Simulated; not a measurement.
Method: DFT PBE, scalar-relativistic, plane waves, PAW. Settings: cutoff 420 eV, Γ-centred meshes no coarser than 0.19 Å⁻¹ for metals and 0.3 Å⁻¹ for insulators (2π included), Gaussian smearing.

Temperature and zero-point effects are left out. Larger cells and other orderings weren't all tried, so the list isn't exhaustive. The k mesh leaves about 4 meV/atom of noise in metals. No run is spin-polarised.

3 distinct structures were compared, and only named types are asked about.

Task: Which is lower for ZrAs₂, the cotunnite or the cubic Laves (C15) structure, and by how much?

Result: The cotunnite structure, by 885 meV/atom. It takes 19.3 Å³/atom against 19.7.

Cost: 5 of the runs behind this (PBE cell relaxation) took 3.1 s to 12 min of wall time each (median 69 s), on one thread of AMD EPYC 7R43 (Zen 3) or Arm Neoverse V1 (where recorded). Some shared hosts; development build.
